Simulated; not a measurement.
Crystal: CuO (Tenorite).

```
Cu O
1.0
     2.34185   -1.71130    0.00000
     2.34185    1.71130    0.00000
    -0.85003    0.00000    5.05787
Cu O
2 2
Direct
  0.50000 0.00000 0.50000
  0.00000 0.50000 0.00000
  0.41840 0.58160 0.75000
  0.58160 0.41840 0.25000
```

Program: an electronic-structure code. Alike in all runs: task single point; potentials or basis built-in PAW; no spin polarisation; cell as given; k mesh 6 × 6 × 3; cutoff (eV) 420; smearing fermi-dirac 0.05 eV; the mesh is coarse, so values aren't converged.

Task: Order these runs on this cell by their pressure, lowest first.
A. level HSE06 form with a typed share of exact exchange; share of exact exchange 0.35
B. level HSE06; share of exact exchange 0.25
C. level HSE06 form with a typed share of exact exchange; share of exact exchange 0
D. level HSE06 form with a typed share of exact exchange; share of exact exchange 0.1
E. level HSE06 form with a typed share of exact exchange; share of exact exchange 0.5

Result: E (-5.1 GPa), A (-2.0 GPa), B (0.1 GPa), D (3.4 GPa), C (5.8 GPa).

Caveats: all runs use coarse meshes; the run has no spin polarisation; the PAW data sets come from PBE, with cores solved anew for the run's functional, which leaves a small shift of forces and pressure (some runs); the thresholds are loose for stress (some runs); the PAW data sets were made with another functional, which shifts forces and pressure a little (some runs).

Cost: 5 timed runs behind this (inputs of 4 atoms) took 0.38 to 16 s of wall time each (median 13 s), on 2 threads of AMD EPYC 9R45 (Zen 5). Among them: HSE06 single point, 13 s. Launch command: `dft run input.yaml --threads 2 --pin off --max-ram 5632MiB --backend cpu --events-out ev --progress --plain --runs-dir out`. The hosts were shared with other jobs. The program was a development build.
